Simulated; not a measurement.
How much do the gradients of In2O3 with Mn replacing In depend on the method?

Cell: a supercell of In2O3 (corundum type, R-3c) built from a COD entry, with the ions relaxed around the defect (PBE).

```
Mn In O
1.0
    -5.48700   -3.16792    4.83667
     5.48700   -3.16792    4.83667
     0.00000    6.33584    4.83667
Mn In O
1 15 24
Direct
  0.35086 0.35162 0.35057
  0.85555 0.85597 0.35707
  0.85840 0.35758 0.85827
  0.35613 0.85801 0.85851
  0.14005 0.14488 0.14288
  0.63573 0.63724 0.14524
  0.64041 0.14370 0.63980
  0.14604 0.63797 0.63773
  0.64090 0.64229 0.64245
  0.14672 0.14564 0.63944
  0.14156 0.63708 0.14532
  0.63964 0.14364 0.14621
  0.85846 0.85727 0.85822
  0.36153 0.35867 0.86185
  0.35595 0.85918 0.35836
  0.85321 0.35706 0.35960
  0.60260 0.39850 0.75191
  0.10312 0.90020 0.74784
  0.09549 0.39525 0.24994
  0.59824 0.89547 0.24781
  0.74848 0.60321 0.39839
  0.26178 0.11437 0.39569
  0.24945 0.60070 0.89658
  0.74802 0.10190 0.90036
  0.39755 0.75426 0.60251
  0.90019 0.25022 0.60371
  0.89727 0.74669 0.10211
  0.39475 0.26408 0.11762
  0.39306 0.58158 0.26324
  0.89753 0.09981 0.25113
  0.90102 0.60139 0.74713
  0.39860 0.10548 0.75750
  0.26577 0.39878 0.57521
  0.74833 0.89823 0.60264
  0.74869 0.39671 0.10105
  0.25059 0.89802 0.10456
  0.59610 0.25414 0.39812
  0.10271 0.75460 0.39765
  0.10731 0.25480 0.89476
  0.60003 0.74710 0.89996
```

Atom numbers follow the list; atoms alike are taken as one site, whose name carries the number of the first.

First run. The numbers come from a DFT calculation (PBE, plane waves and PAW, scalar-relativistic, collinear spin, 420 eV cutoff, Γ-centred 3×3×3 k-points, Fermi–Dirac smearing 0.01 eV). Start moments as typed (μB): 4 on each Mn, none on the rest.

```json
{"site": "Mn", "atom": "1", "V_zz (10²¹ V/m²)": "-6.18", "η": "0.32", "m (μB)": "3.14"}
{"site": "In6", "atom": "6", "V_zz (10²¹ V/m²)": "5.42", "η": "0.40", "m (μB)": "0.00"}
{"site": "In7", "atom": "7", "V_zz (10²¹ V/m²)": "5.95", "η": "0.26", "m (μB)": "0.00"}
{"site": "In8", "atom": "8", "V_zz (10²¹ V/m²)": "5.36", "η": "0.58", "m (μB)": "0.00"}
{"site": "In11", "atom": "11", "V_zz (10²¹ V/m²)": "4.63", "η": "0.67", "m (μB)": "0.00"}
{"site": "In14", "atom": "14", "V_zz (10²¹ V/m²)": "9.17", "η": "0.51", "m (μB)": "0.00"}
{"site": "In15", "atom": "15", "V_zz (10²¹ V/m²)": "7.24", "η": "0.56", "m (μB)": "0.00"}
{"site": "In16", "atom": "16", "V_zz (10²¹ V/m²)": "5.10", "η": "0.49", "m (μB)": "0.00"}
{"site": "O19", "atom": "19", "V_zz (10²¹ V/m²)": "-4.92", "η": "0.51", "m (μB)": "0.04"}
{"site": "O22", "atom": "22", "V_zz (10²¹ V/m²)": "-4.48", "η": "0.53", "m (μB)": "-0.01"}
{"site": "O26", "atom": "26", "V_zz (10²¹ V/m²)": "-4.62", "η": "0.58", "m (μB)": "0.01"}
{"site": "O29", "atom": "29", "V_zz (10²¹ V/m²)": "-5.00", "η": "0.85", "m (μB)": "0.02"}
{"site": "O33", "atom": "33", "V_zz (10²¹ V/m²)": "-5.28", "η": "0.96", "m (μB)": "0.01"}
{"site": "O37", "atom": "37", "V_zz (10²¹ V/m²)": "-3.87", "η": "0.82", "m (μB)": "0.05"}
```

Second run. The same atoms and settings, except that a Hubbard term is added (U = 3.9 eV on Mn d).

(1) What does the second run give?

## Answers

(1) 

```
site  atom   V_zz     η  change of V_zz  m (μB)
  Mn     1  -6.90  0.35           -0.72    3.38
 In6     6   5.36  0.37           -0.06    0.00
 In7     7   6.02  0.33           +0.07    0.00
 In8     8   5.29  0.56           -0.07    0.00
In11    11   4.65  0.70           +0.02    0.00
In14    14   8.96  0.52           -0.21    0.00
In15    15   7.00  0.58           -0.24    0.00
In16    16   5.19  0.59           +0.09    0.00
 O19    19  -5.29  0.55           -0.37    0.04
 O22    22  -4.50  0.47           -0.02   -0.03
 O26    26  -4.56  0.57           +0.06    0.00
 O29    29  -5.15  0.83           -0.15   -0.02
 O33    33  -5.70  0.92           -0.42   -0.04
 O37    37   3.77  0.97               –    0.04
```

The largest change of V_zz along a kept axis is on Mn, from -6.18 to -6.90. In per cent, |V_zz| changes by +12 on Mn, -3 to +2 on In, -1 to +8 on O (all sites that start above 2, bar those whose gradient vanishes or changes sign or whose main axis turns by over 40°). On O37 the largest principal value lies along another axis in the second run, so the two V_zz can't be compared directly. The table leaves out 26 of the 40 sites, with |V_zz| up to 5.85; their tensors move by 0.13 at most along any direction. The statements above cover all sites. The absolute magnetisation of the cell goes from 4.1 to 4.4 μB. The first run finds no gap above 0.1 eV, the second does.

The defect repeats with the cell of 40 atoms, so it feels its images: sites between two images don't show the values beside a lone defect, and zeros or small values of η there can come from the images' arrangement. In and O carry a gradient in the pure host already, so the values there aren't the defect's effect alone.
For the first run: The centre was started off its lattice site, so that it could distort. The defect cell has no gap above 0.1 eV on its mesh, so the values can hang on the smearing and the k-mesh. Without spin–orbit coupling (the program notes it for In) the gradients can shift by some per cent, and by up to a factor of two as the program warns. The cell keeps the host's lattice, and with the defect in it the PBE pressure is 6 GPa.
For the second run: The gap on the mesh is only 0.25 eV, so the electronic state itself may be unsound. Without spin–orbit coupling (the program notes it for In) the gradients can shift by some per cent, and by up to a factor of two as the program warns. The cell keeps the host's lattice, and with the defect in it the PBE+U pressure is 6 GPa.

Time and hardware: of two timed runs behind this (inputs of 40 atoms), the shorter needed 6.2 min of wall time and the longer 40 min, on 4 threads of Arm Neoverse V1. Launch command: `dft run input.yaml --threads 4 --pin off --max-ram 10240MiB --backend cpu --events-out ev --progress --plain --runs-dir out`. The machines were shared with other jobs. The program was a development build.
